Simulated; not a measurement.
A plane-wave DFT run (scalar-relativistic PAW potentials unless the input names others): input and command.

```yaml
crystal:
  lattice:
    - [0.0, 1.15189993, 1.15189993]
    - [1.15189993, 0.0, 1.15189993]
    - [1.15189993, 1.15189993, 0.0]
  atoms:
    - { symbol: Ge, position: [0.0, 0.0, 0.0] }
basis:
  ecutwfc: 420
kpoints:
  mp_grid: { grid: [14, 14, 14] }
hamiltonian:
  xc: pbesol
scf:
  occupations: { method: gaussian, width: 0.1 }
  max_iter: 50
output:
  forces: true
  eigenvalues: true
  stress: true
```

```bash
dft run input.yaml --threads 1 --pin off --max-ram 1331MiB --backend cpu --events-out ev --progress --plain --runs-dir out
```

Abridged log:
```
Pseudopotentials: kind: paw
Pseudopotential: Ge, paw, valence charge 14, recommended cutoff 420 eV (normal)
Functional definition: PBEsol
Crystal: 1 atom, lattice volume = 3.057 Å³
Basis set: ecut = 420 eV, 59 PW (Γ), exchange–correlation on 24×24×24 points (8 copies of the dense FFT grid, shifted against one another)
Bands: 11, of which v1, the nominal top of the filled ones, is band 7 counted from 1 (6 counted from 0)
Symmetry: 48 space group operations
Space group: Fm-3m (ITA 225), of the structure as read, at distance tolerance 1.5e-5 Å
k-points: 104 of 2744
Initial density: superposition of atomic densities (neutral atoms: chi_scale 0, normalization atom), corrected by the library's trained network
Initial wavefunctions: pseudopotential atomic-orbital guess
Functional: x = pbesol(κ = 0.804, μ = 0.12345679), c = pbesol(β = 0.046)
SCF iter   1: F=—  HF=-4186.360246 eV  |F-HF|=—  |Δ(HF+E_count)|=         —  Δρ=5.23e-1  dr2=2.30e0  ethr=1.77e-3  ⟨swp⟩=6.1  Hψ=7091  notcnv=0
SCF iter   2: F=—  HF=-4184.434833 eV  |F-HF|=—  |Δ(HF+E_count)|=    1.93e0  Δρ=2.35e-1  dr2=3.66e-1  ethr=1.77e-3  ⟨swp⟩=3.9  Hψ=3629  notcnv=0  defer=34
SCF iter   3: F=—  HF=-4184.440136 eV  |F-HF|=—  |Δ(HF+E_count)|=   5.30e-3  Δρ=7.93e-2  dr2=3.67e-2  ethr=1.77e-3  ⟨swp⟩=3.9  Hψ=2520  notcnv=0  defer=31
SCF iter   4: F=—  HF=-4184.464494 eV  |F-HF|=—  |Δ(HF+E_count)|=   2.44e-2  Δρ=5.59e-3  dr2=2.10e-4  ethr=2.62e-4  ⟨swp⟩=3.2  Hψ=2682  notcnv=0  defer=33
SCF iter   5: F=—  HF=-4184.464828 eV  |F-HF|=—  |Δ(HF+E_count)|=   3.34e-4  Δρ=3.46e-4  dr2=7.74e-7  ethr=1.50e-6  ⟨swp⟩=3.0  Hψ=2045  notcnv=0  defer=33
SCF iter   6: F=—  HF=-4184.464842 eV  |F-HF|=—  |Δ(HF+E_count)|=   1.37e-5  Δρ=2.80e-5  dr2=3.96e-9  ethr=7.14e-10  ⟨swp⟩=12.3  Hψ=7950  notcnv=0
SCF iter   7: F=-4184.464842 eV  HF=-4184.464842 eV  |F-HF|=3.46e-11  |Δ(HF+E_count)|=   1.26e-9  Δρ=3.00e-6  dr2=8.35e-11  ethr=2.83e-11  ⟨swp⟩=3.3  Hψ=3994  notcnv=0
SCF 1 converged in 7 iterations: F = -4184.464842 eV  dr2 = 8.35e-11
SCF converged after 7 iterations
Free energy (F): -4184.464842 eV
Harris-Foulkes:  -4184.464842 eV  (|F-HF|=3.46e-11)
Internal energy: -4184.463918 eV  (E = F + TS)
E sigma→0 (E₀):  -4184.464380 eV
Entropy (-TS):   -0.000924 eV (-0.924 meV/atom)
Fermi energy:    83.316759 eV
--- Forces (eV/Å), atoms counted from 1 ---
  atom   1  Ge     0.00000000     0.00000000     0.00000000
--- Stress (GPa, compression-positive) ---
     7464.564899       0.000000       0.000000
        0.000000    7464.564899       0.000000
        0.000000       0.000000    7464.564899
  P = ⅓ Tr σ = 7464.5649 GPa (74645.649 kbar)
```

**Question.** The run was meant for a cell not far from equilibrium. What should be changed?

**Answer.** The fault is a lattice far too small (lattice vectors times 0.529). Setting it back cures it. The run converged all the same, with an energy at zero smearing 68.7 eV/atom above the reference's, pressure 7464.56 GPa, largest force 0.000 eV/Å, no gap on the mesh, so convergence alone doesn't show that an input is right. A reference run of the cell with lattice vectors 0.0000 2.1768 2.1768; 2.1768 0.0000 2.1768; 2.1768 2.1768 0.0000 Å and the atoms in their places converged with pressure -5.79 GPa, largest force 0.000 eV/Å, no gap on the mesh.

Run times: of two timed runs behind this, the shorter took 2.3 s of wall time and the longer 3.9 s, on one thread (processor not recorded). For example: PBEsol single point, 3.9 s. The program was a development build.
